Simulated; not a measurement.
This script for a calculation of the elastic constants of K2Se, space group Fm-3m with the program, Python API holds a mistake.

The script, `k2se.py`:
```python
"""Elastic constants of K2Se."""

from dataclasses import replace

import dft as az
import numpy as np
from pymatgen.core import Lattice, Structure
from pymatgen.io.ase import AseAtomsAdaptor

pmg_structure = Structure(
    Lattice([[0.0, 3.838, 3.838], [3.838, 0.0, 3.838], [3.838, 3.838, 0.0]]),
    ["K", "K", "Se"],
    [
        [0.25, 0.25, 0.25],
        [0.75, 0.75, 0.75],
        [0.0, 0.0, 0.0],
    ],
)
xtal = az.Crystal.from_ase(AseAtomsAdaptor.get_atoms(pmg_structure))

calc = (
    xtal.calculation()
    .functional("LDA")
    .scf(tolerance=1e-09)
    .basis(420)
    .occupations("Fixed")
    .kpoints(6, 6, 6)
)
# relax, then strain
rest = calc.relax(cell=True, max_steps=30).run().lattice
relaxed = az.Crystal(lattice=az.Lattice.of(rest.cell_ang))
for site in rest.sites:
    relaxed = relaxed.atom(site.symbol, site.position_frac)
calc = replace(calc, crystal=relaxed)
print("relaxed volume {:.3f} A^3".format(abs(np.linalg.det(rest.cell_ang))))
done = calc.elastic(az.ElasticMode.RELAXED_ION, amplitude=1.0).run()
elastic = done.elastic

print("C_ij (GPa), Voigt order xx yy zz yz xz xy")
for row in elastic.c_gpa:
    print(" ".join(f"{value:8.1f}" for value in row))
print("smallest eigenvalue of C:", round(elastic.stability.min_eigenvalue_gpa, 1), "GPa; tensor positive definite:", elastic.stability.min_eigenvalue_gpa > 0)
# averaged moduli need a positive definite tensor
if elastic.stability.min_eigenvalue_gpa > 0:
    m = elastic.moduli
    anisotropy = 5 * m.g_voigt_gpa / m.g_reuss_gpa + m.k_voigt_gpa / m.k_reuss_gpa - 6
    print(f"Voigt K {m.k_voigt_gpa:.1f} G {m.g_voigt_gpa:.1f}; Reuss K {m.k_reuss_gpa:.1f} G {m.g_reuss_gpa:.1f}; universal anisotropy index {anisotropy:.3f}")
    S = np.linalg.inv(elastic.c_gpa)
    print("Young modulus along x, y, z (GPa):", np.round(1 / np.diag(S)[:3], 1))
    print("linear compressibility along x, y, z (1/TPa):", np.round(1000 * S[:3, :3].sum(axis=1), 2))
```

```console
$ python k2se.py
DeckWarning: relax.cell: scf.convergence.dr2_threshold = 1e-9 eV is looser than the 3e-10 eV advised for a relaxation that steers and ends on the stress (1e-10 eV for each atom of the cell: 3). What an SCF threshold leaves in a stress goes as its square root, and in the free energy as the threshold itself, and one threshold admits the most on a small cell: of the crystals measured, under no hybrid functional and no lock of the moments, on runs that ended without the residual-converged pass, on stresses that held no estimate of that error, the worst erred by over 100 MPa in a component at 1e-7 eV an atom and by under 5 at 1e-10. Set scf.convergence.dr2_threshold to 3e-10 eV or tighter. The threshold is an SCF's pass mark: one that does not reach it within its budget of iterations ends unconverged, or closes short of it on a stop that the run arms, and scf.convergence.dr2_threshold's page says what that costs each kind of run
relaxed volume 103.610 A^3
Traceback (most recent call last):
  File "k2se.py", line 36, in <module>
    done = calc.elastic(az.ElasticMode.RELAXED_ION, amplitude=1.0).run()
  ...
dft.RefusalError: invalid value for `elastic.amplitude`: must be finite and in (0, 0.1); got 1
```
(Warnings from the package without file and line; library frames cut from the traceback.)

Find the fault and give the corrected script.

The fault: amplitude in per cent. Mended:

```diff
--- before
+++ after
@@ -35,3 +35,3 @@
 print("relaxed volume {:.3f} A^3".format(abs(np.linalg.det(rest.cell_ang))))
-done = calc.elastic(az.ElasticMode.RELAXED_ION, amplitude=1.0).run()
+done = calc.elastic(az.ElasticMode.RELAXED_ION, amplitude=0.003).run()
 elastic = done.elastic
```

The mended script runs so:

```console
$ python k2se.py
DeckWarning: relax.cell: scf.convergence.dr2_threshold = 1e-9 eV is looser than the 3e-10 eV advised for a relaxation that steers and ends on the stress (1e-10 eV for each atom of the cell: 3). What an SCF threshold leaves in a stress goes as its square root, [...]
relaxed volume 103.610 A^3
DeckWarning: elastic: scf.convergence.dr2_threshold = 1e-9 eV (typed) is looser than the 2.25e-10 eV advised at elastic.amplitude = 3e-3. Elastic constants divide stress differences by the amplitude, so a small SCF error in a stress becomes a large one in a [...]
C_ij (GPa), Voigt order xx yy zz yz xz xy
    34.1     13.6     13.6      0.0      0.0      0.0
    13.6     34.1     13.6      0.0      0.0      0.0
    13.6     13.6     34.1      0.0      0.0      0.0
    -0.0      0.0      0.0      8.8      0.0     -0.0
    -0.0     -0.0      0.0     -0.0      8.8      0.0
    -0.0     -0.0     -0.0      0.0     -0.0      8.8
smallest eigenvalue of C: 8.8 GPa; tensor positive definite: True
Voigt K 20.5 G 9.4; Reuss K 20.5 G 9.3; universal anisotropy index 0.028
Young modulus along x, y, z (GPa): [26.3 26.3 26.3]
linear compressibility along x, y, z (1/TPa): [16.3 16.3 16.3]
```
(Warnings from the package without file and line, shortened.)

Reading the output:
- The Fermi level of a run with fixed occupations marks the highest occupied state on its mesh, not mid-gap.
- A positive definite tensor excludes instabilities under uniform strain alone; phonons elsewhere in the zone can still be imaginary.
- The starting cell is as deposited in a crystallographic database; the results hold for this polymorph, which needn't be the stable one.
- The constants belong to the cell that was strained; where it wasn't relaxed first it may be under stress.
- It ran for 60 s on 1 thread of Arm Neoverse V2 (shared host), peak memory 0.54 GiB.

(A comment or docstring line of the script was reworded after the run, the code is as it ran.)
